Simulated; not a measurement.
**ZrAg2: what symmetry allows forces and stress to be**

```xyz
3
Lattice="-1.7881 1.7955 4.6115 1.7881 -1.7955 4.6115 1.7785 1.7859 -4.6115" Properties=species:S:1:pos:R:3 pbc="T T T"
Zr    0.0000    0.0000   -0.1386
Ag    0.0000    0.0000    6.4165
Ag    0.0000    0.0000    2.9451
```

Theory: DFT PBE, scalar-relativistic, plane waves, PAW.

Cutoff 420 eV; k points 14×14×14 on the computed 3-atom cell (Γ-centred); Gaussian smearing, width 0.10 eV; no spin polarisation.

This distorted cell has space group C2, with 2 operations.

Without a calculation: in which directions can each atom feel a force?

A force must be left unchanged by every operation that keeps its atom in place, so it lies in the space that those operations leave fixed. Atoms that the group maps onto each other feel forces of one size.
```
atom site symmetry operations at the site equivalent to atom allowed force (Cartesian)
 Zr1              2                       2                   1   along (0.00, 0.00, 1.00)
 Ag2              2                       2                   2   along (0.00, 0.00, 1.00)
 Ag3              2                       2                   3   along (0.00, 0.00, 1.00)
```

That leaves 3 independent force components of 9, tied by 1 condition that the forces sum to zero, so 2 remain. A relaxation in this cell that keeps the symmetry moves the atoms in these directions alone.

And the stress tensor?

It must be invariant under the point group, which leaves 4 independent components: yz, xz vanish.

Do the computed values obey this?

Yes. Forces (eV/Å):
```
Zr1  0.000  0.000  1.755
Ag2  0.000  0.000 -2.104
Ag3  0.000  0.000  0.349
```

Stress (GPa, compression positive, xx yy zz yz xz xy): -0.31 -0.31 2.72 0.00 0.00 0.51. The program imposes the same operations on density, forces and stress, so this confirms the analysis and is no independent test of the calculation.

The PBE single point behind this (3 atoms in its input) took 1.8 min of wall time on one thread (processor not recorded). Command: `dft run input.yaml --threads 1 --pin off --max-ram 1331MiB --backend cpu --events-out ev --progress --plain --runs-dir out`. The program was a development build.
